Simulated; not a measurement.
## LiPd: how the axes shrink under pressure

LiPd, P-6m2, a = 2.798 Å, c = 4.162 Å. The structure is a COD entry; whether it is the stable form wasn't checked. The program: PBE, PAW, 420 eV, Γ-centred 18×18×10 mesh on 2 atoms, Gaussian smearing 0.10 eV; no spin polarisation. Cell and atoms are relaxed at each pressure, and no other structure is tried, so the rows at high pressure may lie past a change of phase. y = 100 ln(c/c0) with c0 = 4.1624 Å, so nearly a change in per cent. The pressures are the targets, met within 0.03 GPa.

| P (GPa) | y | 100 ln(a/a0) |
| --- | --- | --- |
| -3.0 | ? | ? |
| 0.0 | 0.00 | 0.00 |
| 3.0 | -1.70 | -0.92 |
| 8.0 | -4.11 | -2.18 |
| 15.0 | -7.12 | -3.49 |
| 30.0 | -12.10 | -5.54 |
| 60.0 | -19.58 | -8.04 |

Task: Fit y = c1 P + c2 P² to the other rows, give the linear compressibility along c, and predict the missing y.

Result: Least squares on the rows shown. y = −0.50396 P + 0.0029785 P². The linear compressibility along c is −c1/100 = 5.04 per TPa, against 2.54 along a from the same fit to the last column (its missing entry is 1.15): the crystal is softer along c at low pressure. The runs next to zero pressure give 6.09 and 3.45, so a parabola over the whole range misstates the start. With a term in P³ added, the coefficient of P becomes -0.5693, 13 % more, which shows how far this figure hangs on the form. At P = -3.0 the fit asked for gives 1.54. The run gave 1.96, so the fit is 0.42 too low, within twice the rms miss on the fitted rows (0.24).

The mesh isn't the same in all rows (18×18×10, 18×18×12).

Run times: 7 of the runs behind this (inputs of 2 atoms) needed 22 to 45 s of wall time each (median 32 s), on one thread of Intel Xeon 6975P-C (Granite Rapids), where recorded. Of these: PBE cell relaxation, 22 s. Launch command of the longest: `dft run input.yaml --threads 1 --pin off --max-ram 1331MiB --backend cpu --events-out ev --progress --plain --runs-dir out`. Some hosts were shared with other jobs. The program was a development build.
